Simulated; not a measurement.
Crystal: Na2Te.

```
Te Na
1.0
     0.00000    3.65700    3.65700
     3.65700    0.00000    3.65700
     3.65700    3.65700    0.00000
Te Na
1 2
Direct
  0.00000 0.00000 0.00000
  0.75000 0.75000 0.75000
  0.25000 0.25000 0.25000
```

Base run:

```yaml
Program: an electronic-structure code
Functional: LDA
Potentials_or_basis: all-electron LAPW, scalar-relativistic
Cutoff: 132 eV
Density_cutoff: 526 eV
Basis_error_allowed: 0.002 eV/atom
k_mesh: 6 × 6 × 6
Occupations: fermi-dirac, width 0.05 eV
Spin: no spin polarisation
```

Its results: band gap on the k mesh 1.84 eV, direct; pressure -1.6 GPa.

Problem. After a change of settings the same cell gave: band gap on the k mesh 2.63 eV, direct; pressure -0.3 GPa. Which change was it?
A. functional from LDA to PBEsol
B. functional from LDA to r2SCAN
C. functional from LDA to PBEsol; basis error allowed from 0.002 eV/atom to 0.001 eV/atom

Solution. B.

r2SCAN gives the wider gap, since meta-GGAs in the generalised Kohn-Sham scheme recover part of the derivative discontinuity.

Caveats: spin-orbit coupling is left out, which moves the levels of the heavy elements.

Not every run made on this cell is shown here.

Wall time of the runs with 3 atoms in the input: PBEsol single point, 3 s; LDA band structure, 4.2 s; PBEsol band structure, 4.3 s; r2SCAN band structure, 5.1 s. They ran on 2 threads of Arm Neoverse V1. Each time covers all that its run computed. The hosts were shared with other jobs. The program was a development build.
